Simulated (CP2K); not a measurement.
# Fe (Im-3m) in CP2K: reference runs, part 3 of 3

CP2K 2026.2.

### 7 Single point, PBE, collinear spin, ferromagnetic start, 11.54 Å³/atom (volume scaled by 0.96)

fe_eos.inp

```
&GLOBAL
  PROJECT fe_eos
  RUN_TYPE ENERGY_FORCE
  PRINT_LEVEL LOW
&END GLOBAL
&FORCE_EVAL
  METHOD QS
  STRESS_TENSOR ANALYTICAL
  &DFT
    BASIS_SET_FILE_NAME BASIS_MOLOPT_UZH
    POTENTIAL_FILE_NAME POTENTIAL_UZH
    UKS T
    MULTIPLICITY 5
    WFN_RESTART_FILE_NAME previous-RESTART.kp
    &MGRID
      CUTOFF 500
      REL_CUTOFF 60
      NGRIDS 5
    &END MGRID
    &QS
      METHOD GPW
      EPS_DEFAULT 1.0E-10
    &END QS
    &KPOINTS
      SCHEME MONKHORST-PACK 13 13 13
      GAMMA_CENTERED T
      SYMMETRY T
      SYMMETRY_BACKEND SPGLIB
    &END KPOINTS
    &SCF
      SCF_GUESS RESTART
      EPS_SCF 1.0E-6
      MAX_SCF 150
      ADDED_MOS 11 15
      CHOLESKY OFF
      EPS_EIGVAL 1.0E-7
      &DIAGONALIZATION ON
        ALGORITHM STANDARD
      &END DIAGONALIZATION
      &MIXING ON
        METHOD PULAY_MIXING
        ALPHA 0.4
        BETA 1.5
        NBUFFER 6
      &END MIXING
      &SMEAR ON
        METHOD FERMI_DIRAC
        ELECTRONIC_TEMPERATURE 580.23
      &END SMEAR
    &END SCF
    &XC
      &XC_FUNCTIONAL PBE
      &END XC_FUNCTIONAL
    &END XC
    &PRINT
      &KPOINTS ON
      &END KPOINTS
      &MULLIKEN ON
      &END MULLIKEN
      &MO ON
        ENERGIES T
        OCCUPATION_NUMBERS T
        &EACH
          QS_SCF 0
        &END EACH
        ADD_LAST NUMERIC
      &END MO
    &END PRINT
  &END DFT
  &SUBSYS
    &CELL
      A 2.4655701837 0.0000000000 0.0000000000
      B -0.8218567279 2.3245618620 0.0000000000
      C -0.8218567279 -1.1622809310 2.0131296251
      PERIODIC XYZ
    &END CELL
    &COORD
      SCALED
      Fe  0.0000000000 0.0000000000 0.0000000000
    &END COORD
    &KIND Fe
      BASIS_SET TZVP-MOLOPT-PBE-GTH-q16
      POTENTIAL GTH-PBE-q16
      MAGNETIZATION 3.0
    &END KIND
    &PRINT
      &ATOMIC_COORDINATES ON
      &END ATOMIC_COORDINATES
      &CELL ON
      &END CELL
    &END PRINT
  &END SUBSYS
  &PRINT
    &FORCES ON
    &END FORCES
    &STRESS_TENSOR ON
    &END STRESS_TENSOR
  &END PRINT
&END FORCE_EVAL
```

Potentials or basis: POTENTIAL_UZH Fe GTH-PBE-q16; TZVP-MOLOPT-PBE-GTH basis.

Command:

```console
> OMP_NUM_THREADS=2 cp2k.psmp -i fe_eos.inp -o fe_eos.out
```

fe_eos.out:

```text

 CP2K| version string:                                       CP2K version 2026.2
 CP2K| Input file name                                                fe_eos.inp

 GLOBAL| Force Environment number                                              1
 GLOBAL| Basis set file name                                    BASIS_MOLOPT_UZH
 GLOBAL| Potential file name                                       POTENTIAL_UZH
 GLOBAL| MM Potential file name                                     MM_POTENTIAL
 GLOBAL| Coordinate file name                                      __STD_INPUT__
 GLOBAL| Method name                                                        CP2K
 GLOBAL| Project name                                                     fe_eos
 GLOBAL| Run type                                                   ENERGY_FORCE
 GLOBAL| FFT library                                                       FFTW3
[... 5 lines left out ...]
 GLOBAL| Global print level                                                  LOW
 GLOBAL| Total number of message passing processes                             1
 GLOBAL| Number of threads for this process                                    2
 GLOBAL| CPU model name                                                  UNKNOWN

 CELL| Volume [angstrom^3]:                                            11.537992
 CELL| Vector a [angstrom]:       2.466     0.000     0.000   |a| =     2.465570
 CELL| Vector b [angstrom]:      -0.822     2.325     0.000   |b| =     2.465570
 CELL| Vector c [angstrom]:      -0.822    -1.162     2.013   |c| =     2.465570
 CELL| Angle (b,c), alpha [degree]:                                   109.471221
 CELL| Angle (a,c), beta  [degree]:                                   109.471221
 CELL| Angle (a,b), gamma [degree]:                                   109.471221
 CELL| Numerically orthorhombic:                                              NO
[... 196 lines left out ...]
 MO|      6               0.318439               8.665178               1.000000
[... 367 lines left out ...]
 MO|     20               2.632400              71.631260               0.000000
 MO|     21               2.678949              72.897899               0.000000
 MO| Sum:                                                               6.000000
 MO| E(Fermi):            0.489732 a.u.         13.326289 eV
 MO| Band gap:            0.187461 a.u.          5.101071 eV

 [... the levels of further k-points ...]

  Integrated spin density:                                          2.2888172748
  Integrated absolute spin density:                                 2.4310862619

 !-----------------------------------------------------------------------------!
                     Mulliken Population Analysis

 #  Atom  Element  Kind  Atomic population (alpha,beta) Net charge  Spin moment
       1     Fe       1         9.144409     6.855591    -0.000000     2.288817
 # Total charge and spin        9.144409     6.855591    -0.000000     2.288817

 !-----------------------------------------------------------------------------!

 ENERGY| Total FORCE_EVAL ( QS ) energy [hartree]           -123.591821606833591

 FORCES| Atomic forces [hartree/bohr]
 FORCES|   Atom     x               y               z               |f|
 FORCES|      1 -1.49249920E-14 -1.13441789E-14 -3.13910892E-14   3.65629083E-14
 FORCES| Sum    -1.49249920E-14 -1.13441789E-14 -3.13910892E-14
 FORCES| Total atomic force                                       3.65629083E-14

 STRESS| Analytical stress tensor [bar]
 STRESS|                        x                   y                   z
 STRESS|      x        4.42916639346E+03   2.26240929829E+01   3.91539480091E+01
 STRESS|      y        2.26240929829E+01   4.44486394633E+03   5.53907068073E+01
 STRESS|      z        3.91539480091E+01   5.53907068073E+01   4.50886299282E+03
 STRESS| 1/3 Trace                                             4.46096444420E+03
 STRESS| Determinant                                           8.87435620736E+10

 STRESS| Eigenvectors and eigenvalues of the analytical stress tensor [bar]
 STRESS|                        1                   2                   3
 STRESS| Eigenvalues   4.41289227004E+03   4.41315265245E+03   4.55684841012E+03
 STRESS|      x          -0.075643808187      0.939588025161      0.333844810139
 STRESS|      y           0.876665063688     -0.096861554152      0.471249621153
 STRESS|      z          -0.475117228053     -0.328317197693      0.816377019095
```

Results:

```
Free energy     : -3363.1045 eV
Pressure        : 0.4 GPa
Net moment      : 2.29 μB per cell
Absolute moment : 2.43 μB per cell
Site moments    : Fe +2.29 μB
```

Caveat: the basis of atomic orbitals isn't converged, which shifts pressures, moduli and gaps.

### 8 Single point, PBE, collinear spin, ferromagnetic start, 12.50 Å³/atom (volume scaled by 1.04)

fe_eos.inp, as its differences from that of step 7:

```diff
@@ -71,5 +71,5 @@
     &CELL
-      A 2.4655701837 0.0000000000 0.0000000000
-      B -0.8218567279 2.3245618620 0.0000000000
-      C -0.8218567279 -1.1622809310 2.0131296251
+      A 2.5322392622 0.0000000000 0.0000000000
+      B -0.8440797540 2.3874180719 0.0000000000
+      C -0.8440797540 -1.1937090360 2.0675646997
       PERIODIC XYZ
```

Command:

```console
> OMP_NUM_THREADS=2 cp2k.psmp -i fe_eos.inp -o fe_eos.out
```

Results (log left out):

| Property | Result |
| --- | --- |
| Free energy | -3363.0840 eV |
| Pressure | -7.1 GPa |
| Net moment | 2.62 μB per cell |
| Absolute moment | 2.79 μB per cell |
| Site moments | Fe +2.62 μB |

Caveat: the basis of atomic orbitals isn't converged, which shifts pressures, moduli and gaps.

### 9 Single point, PBE, collinear spin, ferromagnetic start, 11.30 Å³/atom (volume scaled by 0.94)

fe_eos.inp, as its differences from that of step 8:

```diff
@@ -71,5 +71,5 @@
     &CELL
-      A 2.5322392622 0.0000000000 0.0000000000
-      B -0.8440797540 2.3874180719 0.0000000000
-      C -0.8440797540 -1.1937090360 2.0675646997
+      A 2.4483278701 0.0000000000 0.0000000000
+      B -0.8161092900 2.3083056527 0.0000000000
+      C -0.8161092900 -1.1541528264 1.9990513349
       PERIODIC XYZ
```

Potentials or basis: POTENTIAL_UZH Fe GTH-PBE-q16; TZVP-MOLOPT-PBE-GTH basis.

Command:

```console
> OMP_NUM_THREADS=2 cp2k.psmp -i fe_eos.inp -o fe_eos.out
```

Hardware: 2 threads of Arm Neoverse V1, shared host.

It converged, with:

- Free energy: -3363.1016 eV
- Pressure: 3.5 GPa
- Net moment: 2.21 μB per cell
- Absolute moment: 2.35 μB per cell
- Site moments: Fe +2.21 μB

Caveat: the basis of atomic orbitals isn't converged, which shifts pressures, moduli and gaps.

### 10 Single point, PBE, collinear spin, ferromagnetic start, 12.74 Å³/atom (volume scaled by 1.06)

fe_eos.inp, as its differences from that of step 9:

```diff
@@ -71,5 +71,5 @@
     &CELL
-      A 2.4483278701 0.0000000000 0.0000000000
-      B -0.8161092900 2.3083056527 0.0000000000
-      C -0.8161092900 -1.1541528264 1.9990513349
+      A 2.5483686096 0.0000000000 0.0000000000
+      B -0.8494562032 2.4026249665 0.0000000000
+      C -0.8494562032 -1.2013124832 2.0807342567
       PERIODIC XYZ
```

Command:

```console
> OMP_NUM_THREADS=2 cp2k.psmp -i fe_eos.inp -o fe_eos.out
```

The run converged. Its results:

```yaml
Free_energy: -3363.0715 eV
Pressure: -9.6 GPa
Net_moment: 2.64 μB per cell
Absolute_moment: 2.82 μB per cell
Site_moments: Fe +2.64 μB
```

Caveat: the basis of atomic orbitals isn't converged, which shifts pressures, moduli and gaps.

### 11 Equation of state, PBE, collinear spin, ferromagnetic start

Potentials or basis: POTENTIAL_UZH Fe GTH-PBE-q16; TZVP-MOLOPT-PBE-GTH basis.

No new run: the results of the series are fitted here.

What came out:

```yaml
Equilibrium_volume: "11.59 Å³/atom (rough: see the caveat)"
Bulk_modulus: 98 GPa (rough)
```

Energy against volume, from the lowest point:
```tsv
volume (Å³/atom)	energy (meV/atom)
11.298	2.91
11.538	0.00
11.778	1.36
12.019	5.79
12.259	11.66
12.499	20.47
12.740	32.96
```

Caveat: the fit is doubtful: noisy points or a state that changes with volume; the basis of atomic orbitals isn't converged, which shifts pressures, moduli and gaps.

### 12 Overview

| task | cell | NGRIDS | pressure (GPa) | moment (μB) |
| --- | --- | --- | --- | --- |
| single point | as given | 4 | -3.4 | 2.49 |
| single point | cell strained at random at fixed volume | 4 | -3.2 | 2.49 |
| equation of state | as given | 5 | - | - |

Alike in all rows: level PBE; potentials or basis POTENTIAL_UZH Fe GTH-PBE-q16; TZVP-MOLOPT-PBE-GTH basis; spin collinear, ferromagnetic start; k mesh 13 × 13 × 13; smearing fermi-dirac 0.05 eV.

Caveats: the basis of atomic orbitals isn't converged, which shifts pressures, moduli and gaps; the fit is doubtful: noisy points or a state that changes with volume (some runs).

Absolute energies hang on the potentials; compare differences alone.
